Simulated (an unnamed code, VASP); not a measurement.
Sr3SnO in VASP and in the unnamed code

The input INCAR:

```
PREC = Accurate
ENCUT = 600
EDIFF = 1E-6
ISMEAR = -1
SIGMA = 0.05
LREAL = False
LASPH = True
NELM = 60
ALGO = Normal
ISIF = 3
LWAVE = False
LCHARG = False
GGA = PS
IVDW = 12
IBRION = 2
NSW = 60
EDIFFG = -0.02
```

Contents of KPOINTS:

```
regular mesh
0
Gamma
  5 5 5
```

POSCAR

```
Sr3SnO
1.0
    5.1200000000      0.0000000000      0.0000000000
    0.0000000000      5.1200000000      0.0000000000
    0.0000000000      0.0000000000      5.1200000000
Sn Sr O
1 3 1
Direct
    0.0000000000      0.0000000000      0.0000000000
    0.5000000000      0.5000000000      0.0000000000
    0.5000000000      0.0000000000      0.5000000000
    0.0000000000      0.5000000000      0.5000000000
    0.5000000000      0.5000000000      0.5000000000
```

input.yaml

```yaml
crystal:
  lattice:
    - [5.12, 0.0, 0.0]
    - [0.0, 5.12, 0.0]
    - [0.0, 0.0, 5.12]
  atoms:
    - { symbol: Sn, position: [0.0, 0.0, 0.0] }
    - { symbol: Sr, position: [0.5, 0.5, 0.0] }
    - { symbol: Sr, position: [0.5, 0.0, 0.5] }
    - { symbol: Sr, position: [0.0, 0.5, 0.5] }
    - { symbol: O, position: [0.5, 0.5, 0.5] }
hamiltonian:
  xc: pbesol
  pseudopotentials: { kind: paw }
  dispersion: d3bj
kpoints:
  mp_grid: { grid: [5, 5, 5] }
scf:
  occupations: { method: fermi_dirac, width: 0.05 }
output:
  forces: true
  stress: true
relax:
  f_tol: 0.01
  max_steps: 40
  cell: { stress_tol: 0.05 }
```

Alike in both runs: task relaxation of cell and atoms; functional PBEsol; dispersion D3(BJ); k mesh 5 × 5 × 5; occupations fermi-dirac, width 0.05 eV; no spin polarisation.

|  | VASP | unnamed code |
| --- | --- | --- |
| version | VASP 6.6.1 | unnamed code |
| potentials or method | VASP PAW PBE potentials, release 64 (Sn_d, Sr_sv, O) | unnamed-code PAW |
| plane-wave cutoff (eV) | 600 | 420 |
| valence electrons in the cell | 50 | 50 |

The unnamed code gave:

- gap on the k mesh at the Fermi level, each at its own relaxed structure (eV): none
- relaxed volume (Å³/atom): 25.32
- relaxed cell length with the largest relative difference (Å): 5.021
- energy change over the relaxation (meV/atom): -14

Task: Estimate VASP's values.

Result: gap on the k mesh at the Fermi level, each at its own relaxed structure (eV): none; relaxed volume (Å³/atom): 25.44; relaxed cell length with the largest relative difference (Å): 5.029; energy change over the relaxation (meV/atom): -12.

A gap of «none» marks a metal or a gap that the smearing closes.

Caveats: pairwise dispersion overbinds metals, which lowers pressure and volume; the PAW data sets were made with another functional, which shifts forces and pressure a little (VASP); the plane-wave basis is chosen anew once the cell has moved, so the energies of steps on either side of that aren't comparable (unnamed code); the PAW data sets come from PBE, with cores solved anew for the run's functional, which leaves a small shift of forces and pressure (unnamed code).

Cost of the runs:

- unnamed code: 21 s of wall time on 2 threads of an Intel Xeon at 2.5 GHz (Skylake/Cascade Lake), started by `dft run input.yaml --threads 2 --pin off --max-ram 5632MiB --backend cpu --events-out ev --progress --plain --runs-dir out`.

Each run was timed once on a host shared with other jobs, which can slow it. The unnamed code's time covers its whole relaxation, of 7 steps. The unnamed code was a development build. These times show the scale of the cost.
